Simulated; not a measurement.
## Spin-resolved density of states of VCl2O (Immm)

```
V Cl O
1.0
    -1.75894    1.82108    6.54455
     1.75894   -1.82108    6.54455
     1.75894    1.82108   -6.54455
V Cl O
1 2 1
Direct
  0.50000 0.00000 0.50000
  0.62718 0.62718 0.00000
  0.37282 0.37282 0.00000
  0.00000 0.00000 0.00000
```

The source of the geometry is a structure from the Materials Project; atoms and cell stay fixed.

Functional, mesh and filling: PBE, 8×8×8 k mesh, Fermi–Dirac smearing of 0.05 eV. LAPW is all-electron LAPW. Site moments are integrated in spheres about the atoms. Start moments (μB): V1 2. DFT+U (Dudarev's form): U = 3.0 eV on V d.

Question: Give the density of states by spin, smoothed by a Gaussian of 0.15 eV.

Answer: 
```tsv
E − E_F (eV)	majority (states/eV/cell)	minority (states/eV/cell)
-7.00	0.00	0.00
-6.60	0.00	0.00
-6.20	0.03	0.00
-5.80	0.50	0.29
-5.40	0.30	0.45
-5.00	0.24	0.26
-4.60	0.70	0.28
-4.20	2.32	0.82
-3.80	2.13	2.86
-3.40	2.23	2.99
-3.00	2.76	2.31
-2.60	2.24	2.77
-2.20	1.46	1.43
-1.80	2.16	2.02
-1.40	3.10	2.34
-1.00	2.80	2.83
-0.60	2.02	0.80
-0.20	0.03	0.00
0.20	0.00	0.00
0.60	0.22	0.00
1.00	0.93	0.00
1.40	0.85	0.04
1.80	0.73	0.78
2.20	0.95	1.10
2.60	3.53	1.41
3.00	1.05	3.29
3.40	0.29	3.39
3.80	0.34	0.76
4.20	0.49	0.36
```
Site moments (μB): V1 0.99, Cl2 -0.03, Cl3 -0.03, O4 -0.14. Cell moment 1.00 μB.

Löwdin populations of d and f shells (filled inner shells left out):

```csv
shell,up,down
V1 3d,2.25,1.02
```

These are results for the start and cell typed. The real compound can order otherwise, in a larger cell, or not at all, since semilocal functionals without spin fluctuations often overstate magnetism; near a collapse of the moment, mesh and smearing move it by tens of per cent.

Timing: a run of the calculation behind this (4 atoms in its input) needed 38 min of wall time on 2 threads of Arm Neoverse V1, with a peak memory of 3.9 GiB. Command: `dft run input.yaml --threads 2 --pin off --max-ram 6144MiB --backend cpu --events-out ev --progress --plain --runs-dir out`. The host was shared with other jobs. The program was a development build.
